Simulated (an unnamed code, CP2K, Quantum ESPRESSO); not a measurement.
# One calculation of BaFeO3, 3 ways

```
CELL_PARAMETERS angstrom
4.02000 0.00000 0.00000
0.00000 4.02000 0.00000
0.00000 0.00000 4.02000
ATOMIC_POSITIONS crystal
Ba 0.00000 0.00000 0.00000
Fe 0.50000 0.50000 0.50000
O 0.50000 0.00000 0.50000
O 0.00000 0.50000 0.50000
O 0.50000 0.50000 0.00000
```

Alike in all runs: task band structure; functional LDA; k mesh 7 × 7 × 7; occupations fermi-dirac, width 0.05 eV; collinear spin, ferromagnetic start; no spin-orbit coupling. LDA stands for any of its common fits. Pressure is positive in compression and, in plane waves, holds the error of the finite cutoff.

| program and potentials | plane-wave cutoff (eV) | notes | pressure (GPa) | net moment per atom (μB) |
| --- | --- | --- | --- | --- |
| CP2K, GTH_POTENTIALS Ba GTH-PADE-q10, Fe GTH-PADE-q16, O GTH-PADE-q6; TZVP-MOLOPT-PBE-GTH basis | - | atomic basis | -15.67 | 0.78 |
| unnamed code, all-electron LAPW, scalar-relativistic | - | - | -17.25 | 0.77 |
| Quantum ESPRESSO, GBRV 1.5 LDA | 762 | - | -16.20 | 0.77 |

The pressure spans -17.25 (unnamed code, all-electron LAPW, scalar-relativistic) to -15.67 GPa (CP2K, GTH_POTENTIALS Ba GTH-PADE-q10, Fe GTH-PADE-q16, O GTH-PADE-q6; TZVP-MOLOPT-PBE-GTH basis), with all-electron results at -17.25. The net moment per atom spans 0.77 (unnamed code, all-electron LAPW, scalar-relativistic) to 0.78 μB (CP2K, GTH_POTENTIALS Ba GTH-PADE-q10, Fe GTH-PADE-q16, O GTH-PADE-q6; TZVP-MOLOPT-PBE-GTH basis), with all-electron results at 0.77. The cell lies far from this level's equilibrium. The state is the one that the start led to, which needn't be the lowest. Rows in atomic bases carry the error of their basis and grid, which can be large.

Differences between rows come from potentials, basis sets and numerical settings, since the functional is the same but for its coding. Runs on potential files found faulty are left out.

Wall-clock times with 5 atoms in the input: LDA band structure in the unnamed code, 18 s on 4 threads of AMD EPYC 7R43 (Zen 3). The hosts were shared, and the unnamed code was a development build. The version of Quantum ESPRESSO was 7.5.
